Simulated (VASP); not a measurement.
Input of a VASP 6.6.1 run:

The input INCAR:

```
SYSTEM = SnS2
  ALGO = Fast
  EDIFF = 1E-8
  ENCUT = 520
  GGA = CA
  IBRION = 8
  ISIF = 2
  ISMEAR = -1
  LASPH = .TRUE.
  LCHARG = .FALSE.
  LEPSILON = .TRUE.
  LREAL = .FALSE.
  LWAVE = .FALSE.
  NELM = 80
  PREC = Accurate
  SIGMA = 0.05
```

The input KPOINTS:

```
k-points
0
G
  8 8 5
  0 0 0
```

Contents of POSCAR:

```
SnS2
1.0
    3.6390000000      0.0000000000      0.0000000000
   -1.8195000000      3.1514664444      0.0000000000
    0.0000000000      0.0000000000      5.8680000000
Sn S
1 2
Direct
    0.0000000000      0.0000000000      0.0000000000
    0.6666666667      0.3333333333      0.7500000000
    0.3333333333      0.6666666667      0.2500000000
```

Potentials or basis: VASP PAW LDA potentials, release 64 (Sn_d, S).

Command:

```bash
$ cat potpaw_LDA.64/Sn_d/POTCAR potpaw_LDA.64/S/POTCAR > POTCAR
$ mpirun -np 1 vasp_std > vasp.out
```

(1) What does it give for the electronic dielectric tensor (diagonal)?

(2) What does it give for the Born charges (mean of the diagonal)?

(3) Predict the band gap on the k mesh.

(4) Predict the highest phonon frequency at Γ, LO-TO splitting left out.

## Answers

(1) 9.02, 9.02, 6.68.

(2) Sn +3.91; S -1.95 e.

(3) 1.31 eV, indirect (least direct gap 1.77 eV).

(4) 338 cm⁻¹.

Caveat: spin-orbit coupling is left out, which moves the levels of the heavy elements; an odd mesh through Γ misses points on the zone boundary, where band edges often lie.

Time and hardware: the VASP run behind this (3 atoms in its input) took 19 min on one MPI rank of Intel Xeon Platinum 8488C (Sapphire Rapids). The host was shared with other jobs, which can slow a run.
